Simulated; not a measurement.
## RbPH₂O₄: field gradients at two levels of theory

Cell: a Materials Project structure (computed, not necessarily an observed phase), atoms as given.

Space group I-42d (No. 122); a = 7.6300, c = 7.4806 Å.

```csv
site,Wyckoff,site symmetry,x,y,z
Rb,4b,-4..,0.0000,0.0000,0.5000
H,8d,.2.,0.3651,0.2500,0.6250
P,4a,-4..,0.0000,0.0000,0.0000
O,16e,1,0.8594,0.9082,0.1181
```

One atom of each set is listed; the run and its k-mesh use a cell of 16 atoms with edges of 6.56, 6.56, 6.56 Å.

First run. Level of theory: DFT, PBE, plane waves and PAW, scalar-relativistic, 420 eV cutoff, Γ-centred 4×4×4 k-points, Fermi–Dirac smearing 0.02 eV.

```json
{"site": "Rb", "V_zz (10²¹ V/m²)": "-2.36", "η": "0.00"}
{"site": "H", "V_zz (10²¹ V/m²)": "0.52", "η": "0.13"}
{"site": "P", "V_zz (10²¹ V/m²)": "0.49", "η": "0.00"}
{"site": "O", "V_zz (10²¹ V/m²)": "9.42", "η": "0.53"}
```

Second run. The same atoms and settings, except that the functional is r2SCAN and the cutoff is 500 eV.

Question: Given the first result, estimate the second.

Answer: 

```csv
site,V_zz,η,change of V_zz
Rb,-2.29,0.00,+0.07
H,0.38,0.18,-0.14
P,0.52,0.00,+0.03
O,9.58,0.52,+0.16
```

The largest change of V_zz is on O, from 9.42 to 9.58. In per cent, |V_zz| changes by -3 on Rb, -27 on H, +2 on O (all sites that start above 0.5).

Without spin–orbit coupling (the program notes it for Rb) the gradients can shift by some per cent, and by up to a factor of two, as the program warns.
For the second run: The largest force is 0.4 eV/Å, so the atoms aren't at the calculated equilibrium and relaxing them would move these values.

Run times: of two timed runs behind this (inputs of 16 atoms), the shorter took 22 s of wall time and the longer 40 s, on one thread of Arm Neoverse V1. Launch command: `dft run input.yaml --threads 1 --pin off --max-ram 2560MiB --backend cpu --events-out ev --progress --plain --runs-dir out`. The hosts were shared, so the times are rough. The program was a development build.
